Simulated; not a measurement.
**zircon-structured CeSiO₄**

The computed numbers are results of r²SCAN, scalar-relativistic (no spin polarisation) in a plane-wave PAW code at 500 eV, 4×4×4 k-mesh, Gaussian smearing of 0.05 eV; PAW files: the program's generated set soft_2.

Space group I4_1/amd:1 (No. 141). a = 6.994 Å, b = 6.994 Å, c = 6.235 Å, α = 90.00°, β = 90.00°, γ = 90.00°
```
atom  site  symmetry       x       y       z
  Si    4b      -4m2  0.0000  0.0000  0.5000
  Ce    4a      -4m2  0.0000  0.5000  0.2500
   O   16h       .m.  0.5000  0.3212  0.8316
```

The start was a prototype's sites filled with these elements; the Crystallography Open Database holds the compound in this structure.

Cell and atoms are those of this level's equilibrium.

The run used a cell of 12 atoms; the mesh refers to it.

```yaml
Volume: 12.71 Å³/atom
f_electrons_orthogonalised_atomic_orbitals: Ce 0.85
Pressure_derivative_B0′: 6.5
Elastically_stable: yes
```

(1) Fill in the band gap (r²SCAN).

(2) Estimate the bulk modulus (Birch–Murnaghan) at this level of theory (r²SCAN).

(3) Fill in the formation energy from the elements (0 K, uncorrected) (r²SCAN).

Answers:

(1) 1.85 eV.

(2) 162 GPa.

(3) -3.35 eV/atom.

Within 0.6 eV of the edges the projected states are 92 % O 2p at the top of the valence band and 94 % Ce 4f at the bottom of the conduction band. The gap runs from the anion's p states to empty Ce levels; semilocal functionals put empty 4f levels too low, so the gap to them is too small.

**The experiment.** The Crystallography Open Database holds a cell as deposited of tetragonal CeSiO4 (space group I4_1/amd), temperature not stated (2000, doi:10.1017/S0885715600011143): a, c = 6.956, 6.195 Å, 12.49 Å³/atom.

**Comparison.** The computed cell (6.994, 6.235 Å, 12.71 Å³/atom) differs from the database's by +1.7 % in volume, about +0.6 % in length. The static lattice lacks zero-point motion and thermal expansion, roughly 0.6 to 1.5 % in volume at 300 K (room temperature assumed) by Grüneisen's rule, γ·3k_BT/(B0·V0) with γ of 1 to 2.5, so this level's own overestimate is larger than the figure, nearer 2.3 to 3.2 %.

Spin–orbit coupling, which matters for such heavy elements, is left out.

Wall-clock times with 12 atoms in the input, where recorded: r2SCAN fixed-volume relaxation (5 runs), 35 to 44 s each; r2SCAN single point, 39 s; r2SCAN elastic-constant run, 5.8 min. They ran on 4 threads of Arm Neoverse V1. Launch command: `dft run input.yaml --threads 4 --pin off --max-ram 8192MiB --backend cpu --events-out ev --progress --plain --runs-dir out`. Each time covers all that its run computed. The hosts were shared with other jobs. The program was a development build.
